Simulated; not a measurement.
Se (R-3) from a database of computed structures, relaxed with r2SCAN+rVV10. The symmetry is R-3 (No. 148, trigonal); conventional cell a = 11.249 Å, c = 4.466 Å, 27.19 Å³ an atom. Around Se lie 2 Se at 2.37 Å.

```
Se
1.0
     5.62475    3.24745    1.48853
    -5.62475    3.24745    1.48853
     0.00000   -6.49490    1.48853
Se
6
Direct
  0.83930 0.71504 0.08414
  0.71504 0.08414 0.83930
  0.08414 0.83930 0.71504
  0.16070 0.28496 0.91586
  0.28496 0.91586 0.16070
  0.91586 0.16070 0.28496
```

3 runs of the program on this cell differ in the functional (and in the settings that go with it). Levels are in eV from each run's valence top; v1 is the last filled band, c1 the first empty one.

Run A, mean stress +0.2 GPa (compression positive):

| point | v2 | v1 | c1 | c2 |
| --- | --- | --- | --- | --- |
| Γ | -0.65 | -0.65 | 2.71 | 2.71 |
| L | -0.24 | -0.22 | 2.63 | 2.81 |
| T | -1.40 | 0.00 | 2.39 | 2.39 |
| P₀ | -0.74 | -0.46 | 2.40 | 3.28 |

Run B, mean stress +1.5 GPa (compression positive):

| point | v2 | v1 | c1 | c2 |
| --- | --- | --- | --- | --- |
| Γ | -0.60 | -0.60 | 2.37 | 2.37 |
| L | -0.24 | -0.21 | 2.28 | 2.45 |
| T | -1.36 | 0.00 | 2.07 | 2.07 |
| P₀ | -0.70 | -0.48 | 2.06 | 2.89 |

Run C, mean stress +0.8 GPa (compression positive):

| point | v2 | v1 | c1 | c2 |
| --- | --- | --- | --- | --- |
| Γ | -0.61 | -0.61 | 2.08 | 2.08 |
| L | -0.25 | -0.24 | 2.00 | 2.16 |
| T | -1.35 | 0.00 | 1.78 | 1.78 |
| P₀ | -0.71 | -0.48 | 1.79 | 2.59 |

**Question.** Match the runs to r2SCAN, HSE06, DDH-PBE0.

**Answer.** A is HSE06, B is DDH-PBE0, C is r2SCAN. In order of the gap: r2SCAN 1.44, DDH-PBE0 1.68, HSE06 2.03 eV.

No spin polarisation and no zero-point or thermal motion.

The runs are scalar-relativistic, without spin-orbit coupling.

The program warns that its thresholds are loose for a hybrid's stress.

The meshes of the hybrids are coarse, so their gaps aren't converged to the digits shown.

Time and hardware: 7 timed runs behind this (inputs of 6 atoms; 1 unconverged or failed) lasted 10 s to 4.3 min of wall time each (median 2.4 min), on 4 threads of Arm Neoverse V1. Of these: PBE band structure, 10 s; r2SCAN single point, 21 s; r2SCAN+rVV10 relaxation, 2.4 min; HSE06 single point, 3.2 min. Launch command: `dft run input.yaml --threads 4 --pin off --max-ram 5529MiB --backend cpu --events-out ev --progress --plain --runs-dir out`. Each time covers all that its run computed. The hosts were shared, so the times are rough. The program was a development build.
